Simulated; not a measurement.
All numbers below come from an electronic-structure code, DFT, PBE, PAW with the program's default frozen-core files, scalar-relativistic.

Each compound is held at the geometry listed; prototypes and MP cells needn't be known phases (conventional cell, sites, settings):

LuPd3: Pm-3m, a = 4.03 Å, b = 4.03 Å, c = 4.03 Å, α = 90.00°, β = 90.00°, γ = 90.00°; Lu 1a (0.000 0.000 0.000), Pd 3c (0.000 0.500 0.500); COD 1523562, reported; 10×10×10 k mesh, smearing 0.05 eV, no spin
ScPd3: Pm-3m, a = 3.97 Å, b = 3.97 Å, c = 3.97 Å, α = 90.00°, β = 90.00°, γ = 90.00°; Sc 1a (0.000 0.000 0.000), Pd 3c (0.000 0.500 0.500); COD 1523568, reported; 8×8×8 k mesh, smearing 0.05 eV, no spin
SnPd3: Pm-3m, a = 4.01 Å, b = 4.01 Å, c = 4.01 Å, α = 90.00°, β = 90.00°, γ = 90.00°; Sn 1a (0.000 0.000 0.000), Pd 3c (0.000 0.500 0.500); MP-relaxed cell mp-718; 10×10×10 k mesh, smearing 0.03 eV, no spin
LaPd3: Pm-3m, a = 4.23 Å, b = 4.23 Å, c = 4.23 Å, α = 90.00°, β = 90.00°, γ = 90.00°; La 1a (0.000 0.000 0.000), Pd 3c (0.000 0.500 0.500); COD 1523422, reported; 10×10×10 k mesh, smearing 0.05 eV, no spin
Cu3Pd: Pm-3m, a = 3.72 Å, b = 3.72 Å, c = 3.72 Å, α = 90.00°, β = 90.00°, γ = 90.00°; Cu 3c (0.000 0.500 0.500), Pd 1a (0.000 0.000 0.000); COD 1524619, reported, may be off; 9×9×9 k mesh, smearing 0.05 eV, no spin
LiPd: P-6m2, a = 2.77 Å, b = 2.77 Å, c = 4.15 Å, α = 90.00°, β = 90.00°, γ = 120.00°; Li 1e (0.667 0.333 0.000), Pd 1b (0.000 0.000 0.500); COD 1540314, reported; 14×14×8 k mesh, smearing 0.05 eV, no spin
YbPd3: Pm-3m, a = 4.05 Å, b = 4.05 Å, c = 4.05 Å, α = 90.00°, β = 90.00°, γ = 90.00°; Yb 1a (0.000 0.000 0.000), Pd 3c (0.000 0.500 0.500); COD 1522938, reported; 8×8×8 k mesh, smearing 0.08 eV, no spin

Spin polarisation is left out, and whether a magnetic state lies lower isn't shown here. Semilocal functionals without U also describe localised f shells poorly.

Semilocal functionals give too small gaps and can close them; gaps under 0.4 eV may also close off the mesh.

No spin–orbit coupling, which matters for the heavy atoms here.

The table gives the Bader charge on Pd.

```csv
compound,charge,gap
LuPd3 (Pm-3m),-0.53 e,none
ScPd3 (Pm-3m),-0.53 e,none
SnPd3 (Pm-3m),-0.29 e,none
LaPd3 (Pm-3m),-0.47 e,none
Cu3Pd (Pm-3m),?,none
LiPd (P-6m2),?,none
YbPd3 (Pm-3m),-0.47 e,none
```

**Question.** What belongs in the row "LiPd (P-6m2)", column "charge"?

**Answer.** -0.83 e.

**Question.** Give the missing entry: row "Cu3Pd (Pm-3m)", column "charge".

**Answer.** -0.37 e.

Run times: 7 timed runs behind this (inputs of 2 to 4 atoms) took 15 to 27 s of wall time each (median 23 s), on one thread of AMD EPYC 9R14 (Zen 4) or Intel Xeon Platinum 8488C (Sapphire Rapids), where recorded. Some hosts were shared, and the program was a development build.
